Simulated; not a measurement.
# An input for K2Sn2O3

We look at K2Sn2O3: an experimental structure (space group R-3m), with 7 atoms per cell. Source: COD entry 1527186, which need not be the ambient phase.

Theory: DFT, r2SCAN, PAW, plane waves, scalar-relativistic.

```yaml
crystal:
  lattice:
    - [3.00050034, 1.73233968, 4.77567]
    - [-3.00050034, 1.73233968, 4.77567]
    - [0.0, -3.46467935, 4.77567]
  atoms:
    - { symbol: O, position: [0.0, 0.0, 0.5] }
    - { symbol: O, position: [0.5, 0.0, 0.0] }
    - { symbol: O, position: [0.0, 0.5, 0.0] }
    - { symbol: Sn, position: [0.24013, 0.24013, 0.24013] }
    - { symbol: Sn, position: [0.75987, 0.75987, 0.75987] }
    - { symbol: K, position: [0.0, 0.0, 0.0] }
    - { symbol: K, position: [0.5, 0.5, 0.5] }
hamiltonian:
  xc: r2scan
  pseudopotentials: { kind: paw }
basis:
  ecutwfc: 500
kpoints:
  mp_grid: { grid: [4, 4, 4] }
scf:
  occupations: { method: fermi_dirac, width: 0.05 }
  lower_state_search: "off"
  n_extra_bands: 0
  max_iter: 80
output:
  forces: true
  stress: true
```

Gaps of semilocal functionals run low against measured ones.

Launched as:
```sh
dft run input.yaml --threads 2 --pin off --max-ram 5120MiB --backend cpu --events-out ev --progress --plain --runs-dir out
```

Machine: 2 threads of Intel(R) Xeon(R) 6975P-C (Granite Rapids) (shared host).

Q: Does the program run this input?

A: No, it refuses it: inconsistent input (scf.n_extra_bands, scf.occupations.method): n_bands = 32 leaves no empty band above the 32 bands per channel that the deck's 64 electrons occupy, and the occupations search for the Fermi level (a smearing at a finite width, or tetrahedra): a level found among occupied bands alone can fill a metal as an insulator [...]

Q: What has to change?

A: The setting at fault is “0 bands beyond the filled ones”: with Fermi–Dirac smearing of 0.05 eV and the automatic number of bands the same cell converges in 7 iterations, with a gap of 1.36 eV on the k-mesh. Changes that cure it: 12 bands beyond the filled ones (7 iterations).
